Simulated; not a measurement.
# YSb2 (C222): convergence with smearing width

Aim: find how far smearing width must go before the results for YSb2 settle, at PBE+U. This setting moves, with any that are tied to it; all else stays.

Program: an electronic-structure code. These are calculated values, not measurements. Logs are shortened: lines on timing, memory, paths and dates and some standing lists are left out, and cuts for length are marked.

## (1) The structure

The structure is orthorhombic, space group C222 (No. 21). Conventional cell: a = 3.603 Å, b = 6.370 Å, c = 7.516 Å, α = 90.00°, β = 90.00°, γ = 90.00°. Sb (site symmetry 2) has 2 Y at 3.06 Å and 2 Sb at 3.17 Å as nearest neighbours. Around Y (site symmetry 222) lie 4 Sb at 3.06 Å.

The cell comes from a database or a generator and needn't be the stable form of this composition.

## (2) With smearing width 0.3 eV

input.yaml reads:

```yaml
crystal:
  lattice:
    - [1.801254, -3.185015, 0.0]
    - [1.801254, 3.185015, 0.0]
    - [0.0, 0.0, 7.516455]
  atoms:
    - { symbol: Sb, position: [0.0, 0.5, 0.326235] }
    - { symbol: Sb, position: [0.5, 0.0, 0.673765] }
    - { symbol: "Y", position: [0.0, 0.0, 0.0] }
hamiltonian:
  xc: pbe
  pseudopotentials: { kind: nc }
  hubbard: { sites: [{ species: "Y", l: d, u_eff: 4.5 }] }
kpoints:
  mp_grid: { grid: [7, 7, 3] }
scf:
  occupations: { method: methfessel_paxton, width: 0.3 }
output:
  forces: true
  stress: true
  eigenvalues: true
```

Potentials or basis: NC.

Launch:

```
> dft run input.yaml --threads 2 --pin off --max-ram 5632MiB --backend cpu --events-out ev --progress --plain --runs-dir out
```

It took 16 s on 2 threads of Arm Neoverse V1, shared host; peak memory 0.62 GiB.

What came out:

| Item | Value |
| --- | --- |
| Free energy | -6267.7069 eV |
| Pressure | 3.7 GPa |
| Largest force | 0.297 eV/Å |
| Band gap on the k mesh | none (metal or under the smearing width) |

## (3) With smearing width 0.2 eV

input.yaml: that of step 2 with these lines changed.

```diff
@@ -16,3 +16,3 @@
 scf:
-  occupations: { method: methfessel_paxton, width: 0.3 }
+  occupations: { method: methfessel_paxton, width: 0.2 }
 output:
```

Potentials or basis: NC.

Launch:

```
> dft run input.yaml --threads 2 --pin off --max-ram 5632MiB --backend cpu --events-out ev --progress --plain --runs-dir out
```

Run time: 17 s. Hardware: 2 threads of Arm Neoverse V1, shared host; peak memory 0.63 GiB.

What came out:

| Property | Result |
| --- | --- |
| Free energy | -6267.7065 eV |
| Pressure | 3.6 GPa |
| Largest force | 0.331 eV/Å |
| Band gap on the k mesh | none (metal or under the smearing width) |

## (4) With smearing width 0.15 eV

input.yaml: that of step 3 with these lines changed.

```diff
@@ -16,3 +16,3 @@
 scf:
-  occupations: { method: methfessel_paxton, width: 0.2 }
+  occupations: { method: methfessel_paxton, width: 0.15 }
 output:
```

Launch:

```
> dft run input.yaml --threads 2 --pin off --max-ram 5632MiB --backend cpu --events-out ev --progress --plain --runs-dir out
```

Run time: 17 s. Hardware: 2 threads of Arm Neoverse V1, shared host; peak memory 0.62 GiB.

What came out:

```yaml
Free_energy: -6267.7078 eV
Pressure: 3.6 GPa
Largest_force: 0.359 eV/Å
Band_gap_on_the_k_mesh: none (metal or under the smearing width)
```

## (5) With smearing width 0.1 eV

input.yaml: that of step 4 with these lines changed.

```diff
@@ -16,3 +16,3 @@
 scf:
-  occupations: { method: methfessel_paxton, width: 0.15 }
+  occupations: { method: methfessel_paxton, width: 0.1 }
 output:
```

Launch:

```
> dft run input.yaml --threads 2 --pin off --max-ram 5632MiB --backend cpu --events-out ev --progress --plain --runs-dir out
```

Run time: 19 s. Hardware: 2 threads of Arm Neoverse V1, shared host; peak memory 0.62 GiB.

What came out:

| Quantity | Value |
| --- | --- |
| Free energy | -6267.7089 eV |
| Pressure | 3.6 GPa |
| Largest force | 0.387 eV/Å |
| Band gap on the k mesh | none (metal or under the smearing width) |

## (6) With smearing width 0.05 eV

input.yaml: that of step 5 with these lines changed.

```diff
@@ -16,3 +16,3 @@
 scf:
-  occupations: { method: methfessel_paxton, width: 0.1 }
+  occupations: { method: methfessel_paxton, width: 0.05 }
 output:
```

Potentials or basis: NC.

Launch:

```
> dft run input.yaml --threads 2 --pin off --max-ram 5632MiB --backend cpu --events-out ev --progress --plain --runs-dir out
```

Run time: 19 s. Hardware: 2 threads of Arm Neoverse V1, shared host; peak memory 0.62 GiB.

Results (log left out):

```
Free energy            : -6267.7097 eV
Pressure               : 3.6 GPa
Largest force          : 0.395 eV/Å
Band gap on the k mesh : none (metal or under the smearing width)
```

## (7) With smearing width 0.025 eV

input.yaml: that of step 6 with these lines changed.

```diff
@@ -16,3 +16,3 @@
 scf:
-  occupations: { method: methfessel_paxton, width: 0.05 }
+  occupations: { method: methfessel_paxton, width: 0.025 }
 output:
```

Launch:

```
> dft run input.yaml --threads 2 --pin off --max-ram 5632MiB --backend cpu --events-out ev --progress --plain --runs-dir out
```

Run time: 17 s. Hardware: 2 threads of Arm Neoverse V1, shared host; peak memory 0.62 GiB.

The run converged. Its results:

| Item | Value |
| --- | --- |
| Free energy | -6267.7099 eV |
| Pressure | 3.5 GPa |
| Largest force | 0.395 eV/Å |
| Band gap on the k mesh | none (metal or under the smearing width) |

## (8) With smearing width 0.01 eV

input.yaml: that of step 7 with these lines changed.

```diff
@@ -16,3 +16,3 @@
 scf:
-  occupations: { method: methfessel_paxton, width: 0.025 }
+  occupations: { method: methfessel_paxton, width: 0.01 }
 output:
```

Launch:

```
> dft run input.yaml --threads 2 --pin off --max-ram 5632MiB --backend cpu --events-out ev --progress --plain --runs-dir out
```

Run time: 17 s. Hardware: 2 threads of Arm Neoverse V1, shared host; peak memory 0.62 GiB.

It converged, with:

```yaml
Free_energy: -6267.7099 eV
Pressure: 3.5 GPa
Largest_force: 0.394 eV/Å
Band_gap_on_the_k_mesh: none (metal or under the smearing width)
```

## (9) With smearing width 0.005 eV

input.yaml: that of step 8 with these lines changed.

```diff
@@ -16,3 +16,3 @@
 scf:
-  occupations: { method: methfessel_paxton, width: 0.01 }
+  occupations: { method: methfessel_paxton, width: 0.005 }
 output:
```

Potentials or basis: NC.

Launch:

```
> dft run input.yaml --threads 2 --pin off --max-ram 5632MiB --backend cpu --events-out ev --progress --plain --runs-dir out
```

The log of the run:

```text
Warning: RAYON_NUM_THREADS=2 ignored (pool sized by the plan → 2); use --threads N
Engine: dft, aarch64-unknown-linux-gnu
Pseudopotentials: kind: nc
Pseudopotential: Sb, nc, valence charge 15, recommended cutoff 1088.45545 eV (normal), Sb.nc.paw
Pseudopotential: Y, nc, valence charge 11, recommended cutoff 979.609905 eV (normal), Y.nc.paw
Functional definition: PBE
  parameter kappa = 0.804
  parameter beta = 0.06672455060314922
  exchange = pbe_x(kappa = kappa, mu = beta*pi^2/3)
  correlation = pbe_c(beta = beta)
Crystal: 3 atoms, lattice volume = 86.244 Å³
Basis set: ecut = 1088.45545 eV, 7045 PW (Γ), exchange–correlation on 80×80×162 points (8 copies of the dense FFT grid, shifted against one another)
Bands: 25, of which v1, the nominal top of the filled ones, is band 21 counted from 1 (20 counted from 0)
Symmetry: 4 space group operations
Space group: C222 (ITA 21), of the structure as read, at distance tolerance 4.4e-5 Å
k-points: 32 of 147 (time reversal used)
Non-local potential: Sb, projectors of the file, l = 0: 3, l = 1: 3, l = 2: 2, l = 3: 2
Non-local potential: Y, projectors of the file, l = 0: 2, l = 1: 2, l = 2: 2
Initial density: superposition of atomic densities (chi_scale 0.1, normalization cell, long waves of neutral atoms under a Hubbard term (reshape's long-wave potential 0.17 eV rms, cloud 3.29 Å wide))
Initial wavefunctions: pseudopotential atomic-orbital guess
Functional: x = pbe(κ = 0.804, μ = 0.2195149727645171), c = pbe(β = 0.06672455060314922)
SCF iter   1: F=—  HF=-6269.976793 eV  |F-HF|=—  |Δ(HF+E_count)|=         —  Δρ=5.35e-2  dr2=2.07e1  ethr=3.10e-3  ⟨swp⟩=14.3  Hψ=6519  notcnv=0
preconditioner: auto → Resta (q_TF=auto, 2.410 Å⁻¹)  ε∞=7.4  [insulator: Δε(μ)=0.023 eV  Ē_g=5.691 eV  σ=0.005 eV  W_gap=0.96  n_scr=22 (ndim 8)  ℏωp=14.4 eV  f_vac=0.000  D(μ)=11.54/eV (n_scr^D=172)  ε∞_Penn≈7.4]
SCF iter   2: F=—  HF=-6267.784869 eV  |F-HF|=—  |Δ(HF+E_count)|=    2.19e0  S|Δr|=    0.00e0  Δρ=1.39e-2  dr2=6.52e-1  ethr=3.10e-3  ⟨swp⟩=5.9  Hψ=2279  notcnv=0  defer=16
SCF iter   3: F=—  HF=-6267.707503 eV  |F-HF|=—  |Δ(HF+E_count)|=   7.74e-2  S|Δr|=    0.00e0  Δρ=7.08e-3  dr2=4.47e-2  ethr=1.59e-3  ⟨swp⟩=4.8  Hψ=1479  notcnv=0  defer=15
SCF iter   4: F=—  HF=-6267.709372 eV  |F-HF|=—  |Δ(HF+E_count)|=   1.87e-3  S|Δr|=    0.00e0  Δρ=1.51e-3  dr2=3.39e-3  ethr=1.09e-4  ⟨swp⟩=6.0  Hψ=2008  notcnv=0  defer=17
SCF iter   5: F=—  HF=-6267.709716 eV  |F-HF|=—  |Δ(HF+E_count)|=   3.43e-4  S|Δr|=    0.00e0  Δρ=5.09e-4  dr2=7.37e-4  ethr=8.26e-6  ⟨swp⟩=5.4  Hψ=1677  notcnv=0  defer=17
SCF iter   6: F=—  HF=-6267.709734 eV  |F-HF|=—  |Δ(HF+E_count)|=   1.84e-5  S|Δr|=    0.00e0  Δρ=1.18e-4  dr2=1.45e-5  ethr=1.80e-6  ⟨swp⟩=5.0  Hψ=1450  notcnv=0  defer=17
SCF iter   7: F=—  HF=-6267.709859 eV  |F-HF|=—  |Δ(HF+E_count)|=   1.25e-4  S|Δr|=    0.00e0  Δρ=4.08e-5  dr2=1.15e-6  ethr=3.54e-8  ⟨swp⟩=3.5  Hψ=1892  notcnv=0  defer=17
SCF iter   8: F=—  HF=-6267.709859 eV  |F-HF|=—  |Δ(HF+E_count)|=   1.07e-7  S|Δr|=    0.00e0  Δρ=1.12e-5  dr2=1.49e-7  ethr=2.44e-10  ⟨swp⟩=19.1  Hψ=6683  notcnv=0
SCF iter   9: F=-6267.709859 eV  HF=-6267.709859 eV  |F-HF|=5.70e-9  |Δ(HF+E_count)|=   1.27e-8  S|Δr|=    0.00e0  Δρ=3.29e-6  dr2=9.85e-9  ethr=2.44e-10  ⟨swp⟩=7.8  Hψ=3537  notcnv=0
SCF 1 converged in 9 iterations: F = -6267.709859 eV  dr2 = 9.85e-9
SCF converged after 9 iterations
Stability not checked: this state was not tested for a lower state beside it, because cold or Methfessel-Paxton smearing, or corrected tetrahedra, fill the levels in a way that the test cannot read (fill_not_monotonic; see scf.lower_state_search)
Free energy (F): -6267.709859 eV
Harris-Foulkes:  -6267.709859 eV  (|F-HF|=5.70e-9)
Internal energy: -6267.709845 eV  (E = F + TS)
E sigma→0 (E₀):  -6267.709856 eV
Entropy (-TS):   -0.000014 eV (-0.005 meV/atom)
Fermi energy:    11.313098 eV
--- Per-component energies (eV) ---
  E_band       = -403.662454
  E_kinetic    = 3467.833626
  E_local      = -3028.799222  (includes V_loc(G=0)·N_el)
  E_nonlocal   = -2681.569003
  E_hartree    = 1409.657519
  E_xc         = -1629.548821
  E_vxc        = -983.025477  (∫ρ·V_xc dr)
  E_hubbard    = 3.546370  (on-site DFT+U / exact-exchange correction)
  E_vhub       = 2.581161  (the Hubbard potential's part of the band-sum identity)
  E_ewald      = -3808.830314
  E_smearing   = -0.000014  (= −TS)
  E_closure    = 0.000000  (closes the sum)
  Σ components = -6267.709859   (vs F -6267.709859, Δ=0.00e0)
--- Forces (eV/Å), atoms counted from 1 ---
  atom   1  Sb     0.00000000     0.00000000     0.39376368
  atom   2  Sb    -0.00000000     0.00000000    -0.39376368
  atom   3  Y      0.00000000     0.00000000     0.00000000
  max |Σ_I F_I| component: 6.94e-18 eV/Å
--- Stress (GPa, compression-positive) ---
        2.907899       0.000000       0.000000
        0.000000       4.468893       0.000000
        0.000000       0.000000       3.235229
  P = ⅓ Tr σ = 3.5373 GPa (35.373 kbar)
--- Band table (eV; the first three rows and the last of 32) ---
  k-point 0: bands = ["-32.5978", "-17.7025", "-17.6934", "-17.6845", "-17.6713", "-17.6602", "-17.6372", "-17.6334", "-17.6225", "-17.6071", "-17.6050", "-12.5954", "-12.4356", "-12.4269", "-0.2874", "1.8533", "5.8320", "10.6349", "12.0465", "13.0981", "13.2014", "13.2901", "13.3424", "13.6230", "14.9612"]
  k-point 1: bands = ["-32.5970", "-17.7012", "-17.6928", "-17.6862", "-17.6713", "-17.6598", "-17.6364", "-17.6337", "-17.6223", "-17.6087", "-17.6045", "-12.5955", "-12.4356", "-12.4269", "-0.1336", "1.4348", "6.8638", "9.0952", "12.6133", "12.6245", "13.3766", "13.4406", "13.5388", "13.7094", "14.8717"]
  k-point 2: bands = ["-32.5931", "-17.7008", "-17.6896", "-17.6831", "-17.6676", "-17.6589", "-17.6401", "-17.6362", "-17.6204", "-17.6073", "-17.6022", "-12.5790", "-12.5058", "-12.4452", "0.0048", "2.1036", "6.1941", "10.8193", "11.2486", "11.7837", "12.2099", "12.7932", "13.6907", "13.8372", "14.1683"]
  k-point 31: bands = ["-32.5504", "-17.7069", "-17.6967", "-17.6814", "-17.6565", "-17.6543", "-17.6376", "-17.6272", "-17.6130", "-17.6114", "-17.5824", "-12.7787", "-12.5175", "-12.5117", "1.6435", "3.3011", "6.8669", "7.9745", "8.3503", "10.4705", "11.3579", "11.8701", "13.5719", "14.1944", "14.7916"]
Occupation matrices written to <dir>
```

occupation_matrices:

```text
# The occupation matrices of the corrected shells as a run of the program 0.0.0 ended. An entry of
# hamiltonian.hubbard.sites starts from them by `starting_ns: <path of this file>`, where that key's refused
# combinations let it.
# Free energy -6267.709859 eV.
format: dft-occupation-matrices/1
state: converged
spin: unpolarized
projectors: ortho-atomic
projection_frame: null
lattice: # Å
  - [1.801254, -3.185015, 0.0]
  - [1.801254, 3.185015, 0.0]
  - [0.0, 0.0, 7.516455]
atoms: # fractions of the lattice vectors
  - {symbol: Sb, position: [0.0, 0.5, 0.326235]}
  - {symbol: Sb, position: [0.5, 0.0, 0.673765]}
  - {symbol: Y, position: [0.0, 0.0, 0.0]}
sites: # a site counts the atoms from 0
  - {site: 2, l: d, shell: 4, starting_ns: [{spin: up, occupation_matrix: site2_d}]} # 2.005 electrons, filled orbitals 0
occupation_matrices: # on the real harmonics m = 0, +1, -1, ... of the Cartesian axes; of spinors up first
  site2_d:
    matrix:
      - [0.290609811885827, 0.0, 0.0, -0.018372009402212203, 0.0]
      - [0.0, 0.1411376834859159, 0.0, 0.0, 0.0]
      - [0.0, 0.0, 0.2137643303850537, 0.0, 0.0]
      - [-0.018372009402212203, 0.0, 0.0, 0.17742514740280943, 0.0]
      - [0.0, 0.0, 0.0, 0.0, 0.17963945335469342]
```

Wall time 18 s (2 threads of Arm Neoverse V1, shared host); peak memory 0.62 GiB.

What came out:

```
Free energy            : -6267.7099 eV
Pressure               : 3.5 GPa
Largest force          : 0.394 eV/Å
Band gap on the k mesh : none (metal or under the smearing width)
```

## (10) Result

| smearing width | energy less the tightest run, at zero smearing (meV/atom) | pressure (GPa) | largest force (eV/Å) | SCF cycles | CPU time (s) | peak memory (GiB) |
| --- | --- | --- | --- | --- | --- | --- |
| 0.3 eV | 1.65 | 3.66 | 0.297 | 10 | 32 | 0.62 |
| 0.2 eV | 0.79 | 3.61 | 0.331 | 9 | 34 | 0.63 |
| 0.15 eV | 0.35 | 3.60 | 0.359 | 9 | 33 | 0.62 |
| 0.1 eV | 0.16 | 3.59 | 0.387 | 10 | 38 | 0.62 |
| 0.05 eV | 0.01 | 3.56 | 0.395 | 9 | 37 | 0.62 |
| 0.025 eV | -0.01 | 3.53 | 0.395 | 9 | 34 | 0.62 |
| 0.01 eV | 0.00 | 3.54 | 0.394 | 9 | 34 | 0.62 |
| 0.005 eV | 0.00 | 3.54 | 0.394 | 9 | 35 | 0.62 |

Against the tightest run, the energy stays within 1 meV/atom from 0.2 eV on; the pressure stays within 0.1 GPa from 0.2 eV on; the largest force stays within 0.005 eV/Å from 0.05 eV on. Narrower smearing needs a denser k mesh, so at a fixed mesh the narrowest width isn't the most accurate. The tightest run that finished is the yardstick and may itself not be fully converged.

Caveats: U without spin polarisation on a metal has little footing; the U is typed as a test and isn't derived for this compound.
